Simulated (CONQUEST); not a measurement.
The system is P.

```xyz
8
Lattice="3.2955 0.0000 0.0000 0.0000 4.5436 0.0000 0.0000 0.0000 10.9301" Properties=species:S:1:pos:R:3 pbc="T T T"
P     0.0000    2.6754    9.8824
P     1.6477    2.6754    4.4173
P     0.0000    1.8683    1.0477
P     1.6477    1.8683    6.5128
P     0.0000    0.4035    6.5128
P     1.6477    0.4035    1.0477
P     0.0000    4.1401    4.4173
P     1.6477    4.1401    9.8824
```

Base run:

* Program: CONQUEST 1.3
* Functional: PBE
* Potentials or basis: PseudoDojo NC PBE, DZ, grid cutoff 120 Ha
* k mesh: 8 × 6 × 3
* Occupations: fermi-dirac, width 0.05 eV
* Spin: no spin polarisation

Its results: band gap on the k mesh none (metal or under the smearing width); pressure 16.8 GPa; largest force 2.590 eV/Å.

Q: After a change of settings the same cell gave: band gap on the k mesh 0.26 eV; pressure 28.2 GPa; largest force 4.576 eV/Å. Which change was it?
A. potentials or basis from PseudoDojo NC PBE, DZ, grid cutoff 120 Ha to PseudoDojo NC PBE, SZP, grid cutoff 120 Ha
B. potentials or basis from PseudoDojo NC PBE, DZ, grid cutoff 120 Ha to PseudoDojo NC PBE, SZP, grid cutoff 120 Ha; k mesh from 8 × 6 × 3 to 10 × 7 × 3
C. potentials or basis from PseudoDojo NC PBE, DZ, grid cutoff 120 Ha to PseudoDojo NC PBE, SZP, grid cutoff 120 Ha; k mesh from 8 × 6 × 3 to 6 × 4 × 2
D. potentials or basis from PseudoDojo NC PBE, DZ, grid cutoff 120 Ha to PseudoDojo NC PBE, SZ, grid cutoff 120 Ha

A: D.

Caveats: the atomic basis is small; this functional lacks dispersion, which binds the layers, so the pressure and a relaxed spacing across them are unreliable; the basis of atomic orbitals isn't converged, which shifts pressures, moduli and gaps; forces of over 1 eV/Å show positions far from the minimum, so gaps and moduli don't describe the material at rest; so large a pressure means that the cell lies far from this level's equilibrium, or that cutoff or potentials fall short (some runs); the pressure on the cell as given is tens of GPa (some runs); an odd mesh through Γ misses points on the zone boundary, where band edges often lie (some runs).

Timing: 8 timed runs behind this (PBE single point) needed 7.2 to 34 s of wall time each (median 27 s), on one thread of AMD EPYC 7B13 (Zen 3) or AMD EPYC 9R45 (Zen 5). Launch command: `Conquest`. The hosts were shared with other jobs.
